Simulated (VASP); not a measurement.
The system is SrHg.

```
Sr Hg
1.0
     3.95500    0.00000    0.00000
     0.00000    3.95500    0.00000
     0.00000    0.00000    3.95500
Sr Hg
1 1
Cartesian
  1.9775 1.9775 1.9775
  0.0000 0.0000 0.0000
```

* Program: VASP 6.6.1
* Task: relaxation of cell and atoms
* Functional: PBE
* Potentials or basis: VASP PAW PBE potentials, release 64 (Sr_sv, Hg)
* Cutoff: 600 eV
* k mesh: 10 × 10 × 10
* Occupations: gaussian, width 0.1 eV
* Spin: no spin polarisation

At the start: pressure 1.5 GPa; volume 30.93 Å³/atom.

Where does the relaxation end?

Over 3 steps the energy falls by 7.1 meV/atom and the volume is 32.50 Å³/atom (+5.1 %); space group Pm-3m (No. 221, to 0.05 Å).

The path:
| step | energy change (eV) | largest force (eV/Å) | pressure (GPa) | volume (Å³) |
| --- | --- | --- | --- | --- |
| 1 | 0.0000 | 0.0000 | 1.54 | 61.86 |
| 2 | -0.0140 | 0.0000 | 0.18 | 64.57 |
| 3 | -0.0142 | 0.0000 | -0.01 | 64.99 |

Final structure:
```
Sr Hg
1.0
     4.02062    0.00000    0.00000
     0.00000    4.02062    0.00000
     0.00000    0.00000    4.02062
Sr Hg
1 1
Direct
  0.50000 0.50000 0.50000
  0.00000 0.00000 0.00000
```

The PBE cell relaxation behind this (2 atoms in its input) took 61 s (wall time) on one MPI rank of Intel Xeon Platinum 8488C (Sapphire Rapids). Command: `mpirun -np 1 vasp_std > vasp.out`. The host was shared, so the time is rough.
